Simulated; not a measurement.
VOF₃: ⁵¹V NMR of the central transition

Cell: a Materials Project structure (computed, not necessarily an observed phase).

```
V O F
1.0
     5.83082    0.00000    0.00000
     0.00000    5.83082    0.00000
     0.00000    0.00000    8.17585
V O F
4 4 12
Direct
  0.00110 0.27403 0.02041
  0.27403 0.99891 0.77041
  0.72596 0.00110 0.27041
  0.99891 0.72596 0.52041
  0.02221 0.76924 0.72379
  0.23076 0.02221 0.97379
  0.76924 0.97779 0.47379
  0.97779 0.23076 0.22379
  0.01565 0.21940 0.76904
  0.22442 0.53424 0.48012
  0.22551 0.47293 0.00897
  0.21940 0.98435 0.51904
  0.46576 0.22442 0.73012
  0.47293 0.77449 0.75897
  0.52707 0.22551 0.25897
  0.53424 0.77558 0.23012
  0.78060 0.01565 0.01904
  0.77449 0.52707 0.50897
  0.77558 0.46576 0.98012
  0.98435 0.78060 0.26904
```

Atom numbers follow the list; atoms alike are taken as one site, whose name carries the number of the first.

Level of theory: DFT, r2SCAN, plane waves and PAW, scalar-relativistic, 500 eV cutoff, Γ-centred 4×4×3 k-points, Fermi–Dirac smearing 0.02 eV.

⁵¹V has I = 7/2 and Q = -52.00 mb (Pyykkö 2018); at 21.1 T its Larmor frequency is ν₀ = 236.6 MHz. Only the quadrupole interaction is simulated: positions count from each site's isotropic chemical shift, and J coupling is left out, as are shift anisotropy and dipolar coupling, which fast spinning averages.

(1) Give C_Q, η, the quadrupolar product P_Q = |C_Q|(1 + η²/3)^½, the second-order isotropic shift and the breadth of the pattern (fast magic-angle spinning) for each V site.

Answers

(1) 

```csv
site,first shell,C_Q (MHz),η,P_Q (MHz),δ_QIS (ppm),breadth (kHz)
V,"2 O at 1.69–2.02 Å, 4 F at 1.75–2.08 Å",5.49,0.72,5.95,-1.61,0.873
```

δ_QIS = −(ν_Q²/30ν₀²)[I(I+1) − 3/4](1 + η²/3) × 10⁶ ppm with ν_Q = 3|C_Q|/[2I(2I−1)]; it falls as 1/B₀² in ppm, and the breadth as 1/B₀ in kHz.

At this cell the r2SCAN pressure is -8 GPa, so with r2SCAN the cell would shrink if it were relaxed. The entry's cell may itself be off. The largest force is 1.4 eV/Å, so the atoms aren't at the calculated equilibrium and relaxing them would move these values.

The run took 1.9 min of wall time (1.9 min of CPU time) and 1 GiB at its peak, on 1 thread of Arm Neoverse V1 (aarch64; 8 cores open to the job, memory cap 2.5 GiB, no GPU), a shared host with a load of 0.3 a core.
